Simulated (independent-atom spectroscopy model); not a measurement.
**Electron backscattering and penetration of BaCu₂As₂**

Material: BaCu₂As₂, density 6.581 g/cm³ (from a DFT-relaxed cell). Simulated by single-scattering Monte Carlo in a thick homogeneous target (6000 tracks per energy, so values carry statistical noise): Dirac partial-wave elastic cross sections of free atoms and continuous slowing down by the Joy-Luo formula, without straggling or secondary electrons. Tracks are followed down to 3 % of the beam energy or 100 eV, whichever is larger.

Input settings:

```yaml
task: "sem"
elements: ["Ba", "Cu", "As"]
counts: [1, 2, 2]
density: 6.581   # g/cm^3
beam_energy: [2, 3, 50]   # keV
tilt: 60   # deg
```

Beam tilt 60° from the normal.

```
beam (keV)  backscatter coefficient  mean exit energy / beam energy  depth holding 99 % of tracks (nm)  median deposition depth (nm)  radius holding 90 % of exits (nm)
         2                     0.50                            0.74                                 38                           8.4                                 22
         3                     0.52                            0.75                                 66                            16                                 41
        50                     0.54                            0.81                               6000                          1600                               3500
```

Run: 1.6 s of CPU time on 1 thread of Intel(R) Xeon(R) Processor @ 2.60GHz (shared host), peak memory 0.87 GiB.
